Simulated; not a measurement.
GeS (Cmcm) from a database structure at its r2SCAN+rVV10 geometry, run at 4 levels of theory. No magnetic order and no zero-point or thermal motion.

The LDA input:
```yaml
crystal:
  lattice:
    - [1.9265062755, -5.4268399791, 0.0]
    - [1.9265062755, 5.4268399791, 0.0]
    - [0.0, 0.0, 3.8425833135]
  atoms:
    - { symbol: Ge, position: [0.8645299559, 0.1354700441, 0.25] }
    - { symbol: Ge, position: [0.1354700441, 0.8645299559, 0.75] }
    - { symbol: S, position: [0.6475230266, 0.3524769734, 0.25] }
    - { symbol: S, position: [0.3524769734, 0.6475230266, 0.75] }
kpoints:
  mp_grid: { grid: [8, 8, 6] }
  band_path:
    path:
      - [0.0, 0.0, 0.0]
      - [-0.5, 0.5, 0.0]
      - [-0.2815055331, 0.7184944669, 0.0]
      - [0.2815055331, 0.2815055331, 0.0]
      - [0.0, 0.0, 0.5]
      - [0.2815055331, 0.2815055331, 0.5]
      - [-0.2815055331, 0.7184944669, 0.5]
      - [-0.5, 0.5, 0.5]
      - [0.0, 0.5, 0.0]
      - [-0.5, -0.5, 0.339844]
      - [-0.5, 0.5, 0.35]
    npoints: 1
hamiltonian:
  xc: lda
scf:
  occupations: { method: fixed }
  n_extra_bands: 5
output:
  forces: true
  stress: true
  eigenvalues: true
```

Main results, then, where recorded, the levels near the gap in eV from the Fermi energy (columns number the bands from 0), one row a point of the path (Γ, Y, C₀, Σ₀, Z, A₀, E₀, T, S, T–Y (0.32), T–Y (0.30)):
```
Crystal: 4 atoms, lattice volume = 80.347 Å³
Symmetry: 8 space group operations
Space group: Cmcm (ITA 63)
```
```
Basis set: ecut = 420 eV, 1601 PW (Γ)
Bands: 25, of which v1, the nominal top of the filled ones, is band 20 counted from 1 (19 counted from 0)
k-points: 84 of 384
Free energy (F): -10171.519610 eV
Fermi energy:    7.776120 eV
--- Forces (eV/Å), atoms counted from 1 ---
  atom   1  Ge      0.00000    -0.00164      0.00000
  atom   2  Ge      0.00000      0.00164      0.00000
  atom   3  S       0.00000      0.08154      0.00000
  atom   4  S       0.00000    -0.08154      0.00000
--- Stress (GPa, compression-positive) ---
       -3.434474       0.000000       0.000000
        0.000000      -2.068770       0.000000
        0.000000       0.000000      -3.345017
  P = ⅓ Tr σ = -2.9494 GPa (-29.494 kbar)
```
```tsv
band_15	band_16	band_17	band_18	band_19	band_20	band_21	band_22
-4.139	-3.858	-2.498	-1.922	-0.640	3.457	4.245	4.752
-3.820	-2.776	-2.465	-1.968	-0.721	0.325	3.532	3.944
-2.394	-2.382	-2.072	-1.238	-0.301	1.031	1.055	1.810
-2.394	-2.382	-2.072	-1.238	-0.301	1.031	1.055	1.810
-4.072	-2.160	-2.160	-0.627	-0.627	1.146	1.146	1.397
-6.139	-3.824	-3.824	-2.235	-2.235	3.156	3.156	5.096
-6.139	-3.824	-3.824	-2.235	-2.235	3.156	3.156	5.096
-2.300	-2.252	-2.252	-0.971	-0.971	1.883	1.883	1.922
-3.172	-2.307	-2.078	-0.889	-0.597	1.303	1.464	1.676
-2.760	-2.643	-1.720	-1.051	0.004	0.883	1.257	1.801
-2.709	-2.613	-1.733	-1.071	-0.008	0.882	1.315	1.760
```

With LDA the valence top lies at T–Y (0.32 of the way from T) and the conduction bottom at Y, 0.32 eV higher; the smallest vertical gap, at T–Y (0.32 of the way from T), is 0.88 eV.

PBE+SOC. Against the first input these blocks differ (the band path and keys that only write files left aside):
```yaml
hamiltonian:
  xc: pbe
scf:
  occupations: { method: fermi_dirac, width: 0.02 }
  n_extra_bands: 10
magnetization:
  noncollinear: true
  spin_orbit: true
```

```
Basis set: ecut = 420 eV, 1601 PW (Γ)
Bands: 50, of which v1, the nominal top of the filled ones, is band 40 counted from 1 (39 counted from 0)
k-points: 84 of 384
Free energy (F): -10395.164049 eV
Fermi energy:    8.287272 eV
--- Forces (eV/Å), atoms counted from 1 ---
  atom   1  Ge      0.00000    -0.18198      0.00000
  atom   2  Ge      0.00000      0.18198      0.00000
  atom   3  S       0.00000      0.22282      0.00000
  atom   4  S       0.00000    -0.22282      0.00000
--- Stress (GPa, compression-positive) ---
        1.815394       0.000000       0.000000
        0.000000       3.044520       0.000000
        0.000000       0.000000       1.843722
  P = ⅓ Tr σ = 2.2345 GPa (22.345 kbar)
```
```tsv
band_30	band_31	band_32	band_33	band_34	band_35	band_36	band_37	band_38	band_39	band_40	band_41	band_42	band_43	band_44	band_45
-4.387	-4.387	-4.102	-4.102	-2.751	-2.751	-2.185	-2.185	-0.881	-0.881	3.302	3.302	4.074	4.074	4.627	4.627
-4.065	-4.065	-2.979	-2.979	-2.719	-2.719	-2.229	-2.229	-0.944	-0.944	0.191	0.191	3.380	3.380	3.784	3.784
-2.668	-2.668	-2.643	-2.643	-2.343	-2.343	-1.437	-1.437	-0.481	-0.481	0.824	0.824	0.965	0.965	1.707	1.707
-2.668	-2.668	-2.643	-2.643	-2.343	-2.343	-1.437	-1.437	-0.481	-0.481	0.824	0.824	0.965	0.965	1.707	1.707
-4.294	-4.294	-2.431	-2.431	-2.431	-2.431	-0.821	-0.821	-0.821	-0.821	0.971	0.971	0.971	0.971	1.259	1.259
-6.354	-6.354	-4.062	-4.062	-4.041	-4.041	-2.475	-2.475	-2.460	-2.460	2.978	2.978	3.028	3.028	4.942	4.942
-6.354	-6.354	-4.062	-4.062	-4.041	-4.041	-2.475	-2.475	-2.460	-2.460	2.978	2.978	3.028	3.028	4.942	4.942
-2.572	-2.572	-2.511	-2.511	-2.511	-2.511	-1.162	-1.162	-1.162	-1.162	1.704	1.704	1.704	1.704	1.811	1.811
-3.415	-3.415	-2.574	-2.574	-2.347	-2.347	-1.086	-1.086	-0.773	-0.773	1.118	1.118	1.324	1.324	1.514	1.514
-2.991	-2.991	-2.907	-2.907	-1.998	-1.998	-1.284	-1.284	-0.201	-0.201	0.741	0.741	1.151	1.151	1.663	1.663
-2.941	-2.941	-2.877	-2.877	-2.011	-2.011	-1.302	-1.302	-0.213	-0.213	0.741	0.741	1.207	1.207	1.624	1.624
```

PBE+SOC gives an indirect gap of 0.39 eV, from T–Y (0.32 of the way from T) to Y; the least direct gap is 0.94 eV at T–Y (0.32 of the way from T). The mean pressure at these positions is +2.23 GPa, compression counted positive.

Question: In the first input these blocks are replaced (the band path and keys that only write files left aside):
```yaml
hamiltonian:
  xc: r2scan
```
What comes out?

Answer:
```
Basis set: ecut = 500 eV, 2023 PW (Γ)
Bands: 25, of which v1, the nominal top of the filled ones, is band 20 counted from 1 (19 counted from 0)
k-points: 84 of 384
Free energy (F): -10418.155929 eV
Fermi energy:    7.975031 eV
--- Forces (eV/Å), atoms counted from 1 ---
  atom   1  Ge      0.00000      0.04036      0.00000
  atom   2  Ge      0.00000    -0.04036      0.00000
  atom   3  S       0.00000    -0.02917      0.00000
  atom   4  S       0.00000      0.02917      0.00000
--- Stress (GPa, compression-positive) ---
        0.809600       0.000000       0.000000
        0.000000       0.916367       0.000000
        0.000000       0.000000       0.798443
  P = ⅓ Tr σ = 0.8415 GPa (8.415 kbar)
```
```tsv
band_15	band_16	band_17	band_18	band_19	band_20	band_21	band_22
-4.450	-4.173	-2.753	-2.190	-0.768	3.869	4.554	5.089
-4.133	-2.951	-2.721	-2.237	-0.815	0.544	3.952	4.238
-2.687	-2.648	-2.333	-1.243	-0.246	1.145	1.285	2.160
-2.687	-2.648	-2.333	-1.243	-0.246	1.145	1.285	2.160
-4.313	-2.426	-2.426	-0.613	-0.613	1.375	1.375	1.523
-6.439	-4.065	-4.065	-2.448	-2.448	3.468	3.468	5.536
-6.439	-4.065	-4.065	-2.448	-2.448	3.468	3.468	5.536
-2.556	-2.533	-2.533	-0.940	-0.940	2.039	2.039	2.265
-3.417	-2.570	-2.336	-0.886	-0.543	1.410	1.650	1.972
-2.947	-2.939	-1.982	-1.164	0.005	1.198	1.571	1.941
-2.909	-2.897	-1.994	-1.179	-0.003	1.197	1.633	1.897
```
r2SCAN gives an indirect gap of 0.54 eV, from T–Y (0.32 of the way from T) to Y; the least direct gap is 1.19 eV at T–Y (0.32 of the way from T). With the atoms held, the mean pressure is +0.84 GPa (compression positive).

HSE06. Against the first input these blocks differ (the band path and keys that only write files left aside):
```yaml
kpoints:
  mp_grid: { grid: [6, 6, 4] }
hamiltonian:
  xc: hse06
```

```
Basis set: ecut = 420 eV, 1601 PW (Γ)
Bands: 25, of which v1, the nominal top of the filled ones, is band 20 counted from 1 (19 counted from 0)
k-points: 39 of 144
Exchange kernel: α = 0.2500, screened, ω = 0.2079 Å⁻¹, Wigner–Seitz truncation, v(0) = 1041.3595 eV·Å³, q-mesh 6×6×4
hybrid outer 1: dexx = +1.544e-2 eV, tail = 8.04e-5 eV
hybrid outer 2: dexx = +1.426e-6 eV, tail = 3.81e-8 eV, Δε = 2.17e-3 eV, ΔF = 6.92e-3 eV/Å
Free energy (F): -10397.442571 eV
Fermi energy:    7.500371 eV
--- Forces (eV/Å), atoms counted from 1 ---
  atom   1  Ge      0.00000      0.05691      0.00000
  atom   2  Ge      0.00000    -0.05691      0.00000
  atom   3  S       0.00000    -0.07222      0.00000
  atom   4  S       0.00000      0.07222      0.00000
--- Stress (GPa, compression-positive) ---
        0.434825       0.000000       0.000000
        0.000000       0.323789       0.000000
        0.000000       0.000000       0.465727
  P = ⅓ Tr σ = 0.4081 GPa (4.081 kbar)
```
```tsv
band_15	band_16	band_17	band_18	band_19	band_20	band_21	band_22
-4.426	-4.129	-2.613	-2.007	-0.552	4.352	5.444	5.942
-4.087	-2.771	-2.576	-2.058	-0.589	1.153	4.425	5.111
-2.573	-2.509	-2.201	-1.010	0.060	1.884	1.902	2.836
-2.573	-2.509	-2.201	-1.010	0.060	1.884	1.902	2.836
-4.332	-2.291	-2.291	-0.342	-0.342	1.969	1.969	2.275
-6.616	-4.025	-4.025	-2.303	-2.303	4.193	4.193	6.117
-6.616	-4.025	-4.025	-2.303	-2.303	4.193	4.193	6.117
-2.419	-2.403	-2.403	-0.666	-0.666	2.831	2.831	2.859
-3.358	-2.445	-2.182	-0.618	-0.256	2.152	2.281	2.583
-2.835	-2.831	-1.821	-0.946	0.327	1.784	2.234	2.737
-2.799	-2.781	-1.834	-0.960	0.319	1.781	2.298	2.692
```

HSE06 gives an indirect gap of 0.83 eV, from T–Y (0.32 of the way from T) to Y; the least direct gap is 1.46 eV at T–Y (0.32 of the way from T). The mean stress, +0.4 GPa, is small, and the program warns that its thresholds are loose for a hybrid's stress.

The hybrids run on coarser meshes, which limits their stresses and small splittings of levels.

Totals of different functionals, or with and without spin-orbit coupling, can't be compared.

Only the levels marked +SOC include spin-orbit coupling.

The meshes of the hybrids are coarse, so their gaps aren't converged to the digits shown.

Cost: 7 timed runs behind this (inputs of 4 atoms) needed 6.1 s to 3.6 min of wall time each (median 18 s), on 2 threads of Arm Neoverse V1. Of these: LDA single point, 6.1 s; PBE band structure, 8.1 s; r2SCAN single point, 14 s; r2SCAN+rVV10 relaxation, 59 s; HSE06 single point, 3.6 min. Launch command: `dft run input.yaml --threads 2 --pin off --max-ram 2211MiB --backend cpu --events-out ev --progress --plain --runs-dir out`. The times give a sense of scale, and aren't a controlled comparison. The hosts were shared, and the program was a development build.
